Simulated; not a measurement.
Runs of the program on Re. Symmetry: P6_3/mmc, No. 194, hexagonal system. The conventional cell has a = 2.761 Å, b = 2.761 Å, c = 4.458 Å, α = 90.00°, β = 90.00°, γ = 120.00°. Re (site symmetry -6m2) is surrounded by 12 Re at 2.74 to 2.76 Å.

```csv
task,level,potentials or basis,spin,cell,k mesh,cutoff (eV),pressure (GPa)
band structure,revPBE,"all-electron LAPW, scalar-relativistic",off,as given,11 × 11 × 6,281,8.9
band structure,r2SCAN,"all-electron LAPW, scalar-relativistic",off,as given,11 × 11 × 6,281,-0.4
band structure,LDA,"all-electron LAPW, scalar-relativistic",off,as given,11 × 11 × 6,281,(b)
relaxation of cell and atoms,BLYP,"all-electron LAPW, scalar-relativistic",off,relaxed,11 × 11 × 6,-,0.0
band structure,RPBE,"all-electron LAPW, scalar-relativistic",off,as given,11 × 11 × 6,281,10.0
band structure,LDA,"all-electron LAPW, relativistic spinors","SOC, no magnetisation",as given,8 × 8 × 5,282,(a)
```

Alike in all rows: smearing fermi-dirac 0.05 eV; basis error allowed 0.001 eV/atom.

Problem. Estimate the missing entries.

Solution. (a) -9.3; (b) -10.0.

Caveats: the k mesh is thin for a metal, which can move the energy by tens of meV per atom (some runs).

The runs don't all hold the same shells in valence.

Runs at the PBE level aren't shown here.

Wall times with 2 atoms in the input: LDA band structure, 33 s; revPBE band structure, 33 s; r2SCAN band structure, 37 s; RPBE band structure, 42 s; BLYP cell relaxation, 2 min; LDA band structure with spin-orbit coupling, 3.6 min. They ran on one thread of Arm Neoverse V1 or Arm Neoverse V2. This isn't a like-for-like benchmark. The hosts were shared with other jobs. The program was a development build.
